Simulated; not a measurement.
# Band table of BiSe

```
Bi Se
1.0
     0.00000    2.99500    2.99500
     2.99500    0.00000    2.99500
     2.99500    2.99500    0.00000
Bi Se
1 1
Direct
  0.00000 0.00000 0.00000
  0.50000 0.50000 0.50000
```

Atom numbers follow the list: Bi1, Se2.

The geometry is COD entry 9008603, unchecked; take it as a test cell.

No spin–orbit coupling, which matters for the heavy atoms here.

Level of theory: DFT, PBE, all-electron LAPW, scalar-relativistic.

The runs use a Γ-centred 8×8×8 k mesh, Fermi–Dirac smearing of 0.01 eV, basis error target 1 meV/atom, no spin polarisation.

Path points, in fractions of the reciprocal vectors: Γ (0.000, 0.000, 0.000), X (0.500, 0.000, 0.500), U (0.625, 0.250, 0.625), K (0.375, 0.375, 0.750), L (0.500, 0.500, 0.500), W (0.500, 0.250, 0.750). Levels in eV from the Fermi level; bands 26 to 35, counted from the lowest band of the run. The gap is zero.

```
# k(1/Å) point b26 b27 b28 b29 b30 b31 b32 b33 b34 b35
0.000 Γ -15.37 -8.69 -3.17 -3.17 -3.17 2.79 2.79 2.79 5.26 5.26
0.075 - -15.35 -8.74 -3.19 -3.19 -3.08 2.52 2.79 2.79 5.13 5.34
0.150 - -15.30 -8.87 -3.26 -3.26 -2.85 1.87 2.78 2.78 4.84 5.59
0.225 - -15.22 -9.05 -3.37 -3.37 -2.51 1.08 2.78 2.78 4.50 5.96
0.300 - -15.11 -9.27 -3.51 -3.51 -2.17 0.36 2.81 2.81 4.15 6.45
0.375 - -14.97 -9.50 -3.68 -3.68 -2.09 -0.01 2.88 2.88 3.82 7.02
0.450 - -14.80 -9.72 -3.85 -3.85 -2.52 0.22 2.99 2.99 3.52 7.65
0.524 - -14.62 -9.91 -4.03 -4.03 -3.20 0.81 3.12 3.12 3.24 8.19
0.599 - -14.42 -10.08 -4.19 -4.19 -3.94 1.53 3.01 3.28 3.28 8.49
0.674 - -14.21 -10.21 -4.64 -4.35 -4.35 2.29 2.81 3.46 3.46 8.83
0.749 - -14.01 -10.30 -5.28 -4.48 -4.48 2.64 3.05 3.63 3.63 9.22
0.824 - -13.84 -10.35 -5.83 -4.59 -4.59 2.51 3.76 3.79 3.79 9.50
0.899 - -13.69 -10.38 -6.25 -4.67 -4.67 2.42 3.92 3.92 4.36 9.78
0.974 - -13.60 -10.38 -6.53 -4.71 -4.71 2.36 4.00 4.00 4.76 10.00
1.049 X -13.57 -10.38 -6.62 -4.73 -4.73 2.35 4.03 4.03 4.91 10.09
1.075 - -13.57 -10.38 -6.62 -4.73 -4.73 2.35 4.02 4.02 4.90 10.10
1.102 - -13.57 -10.40 -6.61 -4.72 -4.71 2.37 3.98 3.99 4.89 10.15
1.128 - -13.56 -10.42 -6.60 -4.70 -4.69 2.40 3.92 3.95 4.88 10.22
1.155 - -13.56 -10.45 -6.59 -4.68 -4.66 2.44 3.84 3.90 4.85 10.32
1.181 - -13.55 -10.49 -6.57 -4.66 -4.63 2.48 3.73 3.83 4.82 10.44
1.208 - -13.54 -10.54 -6.54 -4.63 -4.58 2.53 3.61 3.77 4.78 10.49
1.234 - -13.53 -10.59 -6.51 -4.59 -4.53 2.56 3.48 3.72 4.74 10.28
1.261 - -13.51 -10.65 -6.48 -4.55 -4.47 2.57 3.33 3.70 4.69 10.08
1.287 - -13.50 -10.72 -6.44 -4.50 -4.41 2.55 3.18 3.72 4.63 9.87
1.314 - -13.49 -10.78 -6.40 -4.45 -4.34 2.49 3.01 3.78 4.57 9.66
1.340 - -13.47 -10.85 -6.36 -4.39 -4.26 2.40 2.84 3.88 4.51 9.46
1.367 - -13.46 -10.92 -6.31 -4.32 -4.18 2.28 2.67 4.02 4.44 9.26
1.393 - -13.45 -10.98 -6.25 -4.25 -4.10 2.15 2.49 4.19 4.37 9.06
1.420 U -13.45 -11.05 -6.19 -4.18 -4.01 2.00 2.31 4.29 4.39 8.87
1.466 - -13.44 -11.08 -6.15 -4.33 -3.76 1.74 2.39 4.24 4.52 8.53
1.512 - -13.44 -11.11 -6.09 -4.54 -3.43 1.35 2.56 4.16 4.72 8.11
1.557 - -13.44 -11.13 -6.01 -4.75 -3.09 0.94 2.74 4.06 4.95 7.70
1.603 - -13.44 -11.16 -5.91 -4.95 -2.75 0.55 2.92 3.94 5.22 7.29
1.649 - -13.44 -11.17 -5.79 -5.15 -2.44 0.19 3.09 3.80 5.52 6.91
1.695 - -13.44 -11.18 -5.66 -5.33 -2.19 -0.08 3.25 3.66 5.84 6.54
1.741 - -13.44 -11.19 -5.54 -5.46 -2.09 -0.19 3.34 3.58 6.13 6.23
1.787 - -13.44 -11.18 -5.66 -5.33 -2.19 -0.08 3.25 3.66 5.84 6.54
1.833 - -13.44 -11.17 -5.79 -5.15 -2.44 0.19 3.09 3.80 5.52 6.91
1.879 - -13.44 -11.16 -5.91 -4.95 -2.75 0.55 2.92 3.94 5.22 7.29
1.925 - -13.44 -11.13 -6.01 -4.75 -3.09 0.94 2.74 4.06 4.95 7.70
1.970 - -13.44 -11.11 -6.09 -4.54 -3.43 1.35 2.56 4.16 4.72 8.11
2.016 - -13.44 -11.08 -6.15 -4.33 -3.76 1.74 2.39 4.24 4.52 8.53
2.062 K -13.45 -11.05 -6.19 -4.18 -4.01 2.00 2.31 4.29 4.39 8.87
2.142 - -13.45 -11.20 -6.00 -3.93 -3.71 1.52 1.78 4.05 5.07 8.29
2.221 - -13.52 -11.28 -5.77 -3.65 -3.38 1.02 1.27 3.80 5.88 7.75
2.301 - -13.65 -11.25 -5.52 -3.34 -3.01 0.53 0.80 3.56 6.78 7.24
2.380 - -13.84 -11.13 -5.25 -3.03 -2.63 0.08 0.40 3.33 6.76 7.21
2.459 - -14.06 -10.92 -4.96 -2.75 -2.23 -0.32 0.11 3.12 6.32 6.84
2.539 - -14.29 -10.66 -4.66 -2.56 -1.90 -0.59 0.00 2.95 5.94 6.50
2.618 - -14.52 -10.37 -4.36 -2.50 -1.81 -0.55 0.09 2.83 5.60 6.21
2.698 - -14.73 -10.04 -4.08 -2.57 -1.99 -0.17 0.38 2.74 5.33 5.96
2.777 - -14.92 -9.72 -3.82 -2.70 -2.26 0.37 0.80 2.71 5.13 5.74
2.857 - -15.08 -9.40 -3.59 -2.84 -2.54 0.96 1.30 2.71 5.02 5.57
2.936 - -15.20 -9.12 -3.41 -2.98 -2.79 1.58 1.82 2.73 5.00 5.43
3.016 - -15.30 -8.89 -3.28 -3.08 -2.99 2.16 2.30 2.76 5.07 5.34
3.095 - -15.35 -8.75 -3.19 -3.14 -3.12 2.61 2.66 2.79 5.19 5.28
3.175 Γ -15.37 -8.69 -3.17 -3.17 -3.17 2.79 2.79 2.79 5.26 5.26
3.240 - -15.36 -8.73 -3.16 -3.16 -3.15 2.70 2.73 2.73 5.23 5.29
3.304 - -15.32 -8.83 -3.15 -3.15 -3.09 2.44 2.55 2.55 5.16 5.37
3.369 - -15.26 -8.99 -3.13 -3.13 -3.01 2.09 2.30 2.30 5.09 5.51
3.434 - -15.17 -9.21 -3.11 -3.11 -2.90 1.69 1.99 1.99 5.05 5.70
3.499 - -15.07 -9.46 -3.07 -3.07 -2.77 1.28 1.66 1.66 5.07 5.93
3.564 - -14.94 -9.75 -3.03 -3.03 -2.65 0.88 1.33 1.33 5.16 6.20
3.629 - -14.79 -10.05 -2.98 -2.98 -2.51 0.50 1.00 1.00 5.31 6.51
3.694 - -14.62 -10.36 -2.92 -2.92 -2.38 0.14 0.69 0.69 5.54 6.87
3.759 - -14.44 -10.68 -2.85 -2.85 -2.25 -0.19 0.41 0.41 5.83 7.26
3.824 - -14.26 -10.98 -2.79 -2.79 -2.11 -0.49 0.16 0.16 6.18 7.68
3.888 - -14.08 -11.25 -2.73 -2.73 -1.97 -0.77 -0.05 -0.05 6.58 8.13
3.953 - -13.92 -11.48 -2.67 -2.67 -1.82 -1.01 -0.21 -0.21 7.01 8.58
4.018 - -13.80 -11.64 -2.64 -2.64 -1.67 -1.22 -0.31 -0.31 7.41 8.99
4.083 L -13.76 -11.70 -2.63 -2.63 -1.57 -1.34 -0.34 -0.34 7.60 9.00
4.136 - -13.75 -11.69 -2.76 -2.66 -1.70 -1.23 -0.30 -0.16 7.54 8.89
4.189 - -13.74 -11.67 -3.05 -2.79 -1.93 -1.02 -0.14 0.23 7.38 8.61
4.242 - -13.72 -11.64 -3.41 -3.04 -2.08 -0.84 0.15 0.70 7.17 8.25
4.295 - -13.69 -11.60 -3.77 -3.38 -2.15 -0.71 0.54 1.19 6.94 7.88
4.348 - -13.66 -11.55 -4.12 -3.76 -2.17 -0.62 1.00 1.67 6.72 7.52
4.401 - -13.62 -11.49 -4.45 -4.13 -2.17 -0.53 1.47 2.14 6.52 7.18
4.454 - -13.58 -11.42 -4.75 -4.48 -2.16 -0.45 1.95 2.57 6.35 6.87
4.507 - -13.53 -11.35 -5.02 -4.81 -2.14 -0.37 2.41 2.95 6.22 6.62
4.560 - -13.49 -11.28 -5.26 -5.10 -2.12 -0.29 2.83 3.26 6.15 6.41
4.613 - -13.45 -11.22 -5.46 -5.35 -2.10 -0.22 3.19 3.49 6.13 6.27
4.666 - -13.42 -11.16 -5.62 -5.55 -2.09 -0.16 3.47 3.65 6.14 6.20
4.719 - -13.40 -11.11 -5.73 -5.70 -2.07 -0.11 3.67 3.75 6.17 6.19
4.772 - -13.38 -11.09 -5.80 -5.79 -2.07 -0.08 3.77 3.79 6.20 6.20
4.825 W -13.38 -11.08 -5.82 -5.82 -2.06 -0.07 3.81 3.81 6.21 6.21
4.862 - -13.38 -11.07 -5.92 -5.72 -2.14 0.02 3.68 3.93 5.90 6.54
4.900 - -13.39 -11.04 -6.02 -5.61 -2.34 0.25 3.55 4.05 5.61 6.89
4.937 - -13.40 -11.00 -6.11 -5.51 -2.60 0.57 3.42 4.17 5.34 7.26
4.975 - -13.42 -10.95 -6.19 -5.40 -2.89 0.94 3.28 4.28 5.10 7.64
5.012 - -13.44 -10.89 -6.27 -5.30 -3.18 1.34 3.14 4.39 4.88 8.03
5.050 - -13.46 -10.82 -6.34 -5.20 -3.46 1.74 3.01 4.49 4.69 8.43
5.087 - -13.48 -10.74 -6.41 -5.10 -3.73 2.15 2.88 4.53 4.58 8.85
5.125 - -13.50 -10.66 -6.46 -5.01 -3.97 2.55 2.75 4.39 4.66 9.27
5.162 - -13.52 -10.59 -6.51 -4.93 -4.19 2.64 2.93 4.28 4.74 9.70
5.199 - -13.54 -10.52 -6.55 -4.86 -4.38 2.54 3.28 4.19 4.80 10.13
5.237 - -13.55 -10.46 -6.58 -4.80 -4.53 2.46 3.59 4.12 4.84 10.26
5.274 - -13.56 -10.41 -6.60 -4.76 -4.64 2.40 3.82 4.07 4.88 10.18
5.312 - -13.57 -10.39 -6.62 -4.74 -4.71 2.36 3.98 4.04 4.90 10.11
5.349 X -13.57 -10.38 -6.62 -4.73 -4.73 2.35 4.03 4.03 4.91 10.09
```

Time and hardware: the run behind this (2 atoms in its input) needed 32 s (wall time) on one thread of Arm Neoverse V1, with a peak memory of 0.31 GiB. Command: `dft run input.yaml --threads 1 --pin off --max-ram 2048MiB --backend cpu --events-out ev --progress --plain --runs-dir out`. The host was shared, so the time is rough. The program was a development build.
